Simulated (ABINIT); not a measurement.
AlGaP2:

```
Ga P Al
1.0
     3.86549    0.00000    0.00000
     0.00000    3.86549    0.00000
     0.00000    0.00000    5.45561
Ga P Al
1 2 1
Direct
  0.00000 0.00000 0.00000
  0.50000 0.00000 0.74961
  0.00000 0.50000 0.25039
  0.50000 0.50000 0.50000
```

The cell comes from a database or a generator and needn't be the stable form of this composition.

```yaml
Program: ABINIT 10.8.3 (patched build)
Task: relaxation of cell and atoms
Functional: LDA
Potentials_or_basis: JTH PAW LDA v2.0
Cutoff: 544 eV
k_mesh: 7 × 7 × 5
Occupations: fermi-dirac, width 0.05 eV
Spin: no spin polarisation
```

At the start: pressure -2.3 GPa; volume 20.38 Å³/atom.

Question: Where does the relaxation end?

Answer: Over 6 steps the energy falls by 4.2 meV/atom and the volume is 19.84 Å³/atom (-2.7 %); space group P-4m2 (No. 115, to 0.05 Å).

The path:
```
step  energy change (eV)  largest force (eV/Å)  pressure (GPa)  volume (Å³)
   1              0.0000                0.0727           -2.31        81.52
   2             -0.0073                0.0655           -1.73        80.94
   3             -0.0165                0.0356            0.09        79.25
   4             -0.0165                0.0312            0.01        79.32
   5             -0.0166                0.0206           -0.03        79.35
   6             -0.0166                0.0054           -0.03        79.36
```

Final structure:
```
Ga P Al
1.0
     3.83072    0.00000    0.00000
     0.00000    3.83072    0.00000
     0.00000    0.00000    5.40779
Ga P Al
1 2 1
Cartesian
  0.0000 0.0000 0.0000
  1.9154 0.0000 4.0592
  0.0000 1.9154 1.3486
  1.9154 1.9154 2.7039
```

Caveat: an odd mesh through Γ misses points on the zone boundary, where band edges often lie.

Time and hardware: a run of the LDA cell relaxation behind this (4 atoms in its input) took 2.2 min of wall time on one thread of Intel Xeon 6975P-C (Granite Rapids). Launch command: `abinit run.abi > log 2>&1`. The host was shared with other jobs, which can slow a run.
